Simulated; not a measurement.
A crystal relaxed with r2SCAN in a PAW code has space group Cmcm (No. 63) and a = 4.417 Å, b = 19.283 Å, c = 5.650 Å.

```csv
atom,site,x,y,z
Cs,4c,0.0000,0.5842,0.2500
Ag,4c,0.0000,0.7994,0.2500
Xx,4c,0.5000,0.7249,0.2500
Xx,4c,0.0000,0.9308,0.2500
```

With r2SCAN the valence top lies at k = (0.229, 0.240, -1/2) and the conduction bottom at Γ, 2.85 eV higher; the smallest vertical gap, at Γ, is 3.23 eV. The HSE06 gap is indirect, 3.77 eV (k = (0.229, 0.240, -1/2) to Γ), below the direct gap of 4.18 eV at Γ. Meshes: r2SCAN 6×6×4, HSE06 4×4×4.

**Question.** Which element is Xx?
A. H
B. I
C. Cl
D. Br

**Answer.** C. Xx is Cl: an 8-atom cell of CsAgCl2 started from a crystallographic database. Around Cs lie 8 Cl at 3.50–3.69 Å; around Ag lie 5 Cl at 2.53–2.86 Å; around Cl lie 4 Ag at 2.63–2.86 Å and 2 Cs at 3.50 Å; around Cl lie 1 Ag at 2.53 Å and 6 Cs at 3.60–3.69 Å.

Spin-unpolarised throughout; all numbers are computed.

The runs are scalar-relativistic, without spin-orbit coupling.

Where an edge lies off the special points, it is a point of the mesh or the k point where a search put PBE's edge or least direct gap, reused for the other functionals, whose own edges may lie a little apart.

Coordinates of k points refer to the reciprocal vectors of the primitive cell of the runs.

The meshes of the hybrids are coarse, so their gaps aren't converged to the digits shown.

Timing: 6 timed runs behind this (inputs of 8 atoms) took 21 s to 2.8 min of wall time each (median 80 s), on 2 threads of AMD EPYC 7R13 (Zen 3), plus one NVIDIA H100 GPU for 2 of the runs. For example: PBE band structure, 21 s on 2 threads; HSE06 single point, 2.8 min on one NVIDIA H100 GPU, with 2 threads. Each time covers all that its run computed. The hosts were shared, and the program was a development build.
